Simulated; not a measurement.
Convergence test, AlNi₂

Method: DFT PBE, scalar-relativistic, plane waves, PAW.

```
Al Ni
1.0
     3.88340    0.00360    0.04189
    -1.93859    3.38846   -0.04717
     0.05170   -0.03737    4.80056
Al Ni
2 4
Direct
  0.29415 0.66329 0.20072
  0.64491 0.33812 0.79981
  0.34460 0.66672 0.66133
  0.68065 0.35083 0.31908
  0.00364 0.01153 0.50678
  0.98870 0.98625 0.01781
```

The Γ-centred k-mesh is 8×8×6 and the occupation rule is Gaussian smearing, 0.1 eV. The spin treatment is unpolarised and the valence charge of the PAW sets is Al 3, Ni 18.

The atoms are held and the plane-wave cutoff is swept. Energies are extrapolated to zero smearing and count from the reference run, 600 eV. The cell was strained and its atoms displaced at random, so that forces don't vanish. Pressure is positive in compression and holds a correction for the finite cutoff (Pulay stress).

Times are rough; the reference took 78 s on 1 thread of Intel(R) Xeon(R) Processor @ 2.70GHz (shared host), peak memory 0.87 GiB.

(1) One run gave ΔE = 16.4 meV/atom and P = 24.78 GPa. Which plane-wave cutoff did it use, of 200, 250, 300, 350, 420?

## Answers

(1) 350 eV. All runs:

| cutoff (eV) | ΔE (meV/atom) | P (GPa) | largest change of a force component (eV/Å) | plane waves at Γ | wall time (s) |
| --- | --- | --- | --- | --- | --- |
| 200 | 10187 | 14.95 | 0.466 | 415 | 20 |
| 250 | 1673 | 28.51 | 0.173 | 549 | 24 |
| 300 | 216 | 25.61 | 0.036 | 751 | 27 |
| 350 | 16.4 | 24.78 | 0.006 | 931 | 36 |
| 420 | 1.60 | 24.51 | 0.001 | 1249 | 45 |
| 600 | 0.00 | 24.49 | 0.000 | 2127 | 78 |

7 further runs of this set didn't finish or converge.